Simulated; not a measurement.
## Elastic constants of ScPt at 10 GPa (stress–strain coefficients): input and output

The calculation used DFT PBEsol, scalar-relativistic, plane waves, PAW.

Launched with:
```bash
dft run input.yaml --threads 1 --pin off --max-ram 3072MiB --backend cpu --events-out ev --progress --plain --runs-dir out
```

Input (bare energies are in eV):
```yaml
crystal:
  lattice:
    - [3.1974591493, 0.0, 0.0]
    - [0.0, 3.1974591493, 0.0]
    - [0.0, 0.0, 3.1974591493]
  atoms:
    - { symbol: Sc, position: [0.5, 0.5, 0.5] }
    - { symbol: Pt, position: [0.0, 0.0, 0.0] }
basis:
  ecutwfc: 420
kpoints:
  mp_grid: { grid: [14, 14, 14] }
hamiltonian:
  xc: pbesol
scf:
  occupations: { method: fermi_dirac, width: 0.15 }
output:
  forces: true
  stress: true
  eigenvalues: true
elastic:
  mode: relaxed_ion
  amplitude: 0.005
```

From the output:
```
--- Elastic constants: 2 strain directions × 4 members + reference (group order 48) ---
  dense FFT box of the reference and of every strained cell: 24×24×24
  strains applied: 11, 23; error gains: componentwise 1.00 (the most a stress slope's error grows in a printed constant), spectral 1.73 (1 for all six strains in a standard setting)
  C = ∂σ_k/∂η_j (tension-positive GPa; Voigt order 11 22 33 23 13 12):
       233.062    173.076    173.076     -0.000     -0.000     -0.000
       173.076    233.062    173.076     -0.000     -0.000     -0.000
       173.076    173.076    233.062     -0.000     -0.000     -0.000
        -0.000     -0.000     -0.000     73.549      0.000      0.000
         0.000     -0.000     -0.000      0.000     73.549      0.000
        -0.000      0.000      0.000      0.000      0.000     73.549
  reference stress σ⁰ (GPa):    -10.006    -10.006    -10.006     -0.000     -0.000     -0.000
  C* (energy form; C + prestress term) asymmetry max|C*_kj − C*_jk| = 8.527e-14 GPa — a small one proves nothing (zero by symmetry where the batch's group is 432, −43m or m−3m); a large one is finite-difference/SCF noise where every solve ...
  moduli (Voigt/Reuss/Hill, GPa): K = 193.07/193.07/193.07   G = 56.13/46.52/51.33   E = 141.44   ν = 0.378
  mechanically stable: yes (min eigenvalue of sym C = 59.99 GPa)
  strain η (Voigt 11):  stress-route row diagonal C_11 = 233.06 GPa, energy-path curvature d²(F+E_count+ΔE)/dδ²/Ω₀ = 233.08 GPa
    cells at ±δ against ±2δ: C11 232.88 and 232.34 GPa, apart by 0.23 % of the column's largest entry
         δ    σ_11 (GPa) F (eV) n_scf n_hpsi n_pw
    -1.000e-2     -12.3495      -14497.5681284       8  101370    653   relax 0 steps, max|allowed force component| 3.55e-29 eV/Å
    -5.000e-3     -11.1756      -14497.5801299       5   89311    655   relax 0 steps, max|allowed force component| 6.31e-30 eV/Å
     5.000e-3      -8.8468      -14497.6005483       5   88872    659   relax 0 steps, max|allowed force component| 1.01e-29 eV/Å
     1.000e-2      -7.7026      -14497.6089911       7   91607    662   relax 0 steps, max|allowed force component| 7.89e-31 eV/Å
  strain η (Voigt 23):  stress-route row diagonal C_44 = 73.55 GPa, energy-path curvature d²(F+E_count+ΔE)/dδ²/Ω₀ = 78.52 GPa
    cells at ±δ against ±2δ: C44 73.55 and 73.54 GPa, apart by 0.01 % of the column's largest entry
         δ    σ_23 (GPa) F (eV) n_scf n_hpsi n_pw
    -1.000e-2      -0.7354      -14497.5901314       7  152931    656   relax 0 steps, max|allowed force component| 1.26e-29 eV/Å
    -5.000e-3      -0.3677      -14497.5907330       3  117951    657   relax 0 steps, max|allowed force component| 1.26e-29 eV/Å
     5.000e-3       0.3677      -14497.5907330       3  117257    657   relax 0 steps, max|allowed force component| 1.26e-29 eV/Å
     1.000e-2       0.7354      -14497.5901314       6  134822    656   relax 0 steps, max|allowed force component| 8.36e-29 eV/Å
```

The run took 28 s on 1 thread of AMD EPYC 9R45 96-Core Processor (Zen 5), with other jobs on the host, peak memory 0.61 GiB.

In a metal, frequencies and elastic constants depend on the k mesh and the smearing, soft modes and shear constants most. Spin–orbit coupling is left out, which can shift energies with elements as heavy as these. Other phases may be more stable at this pressure.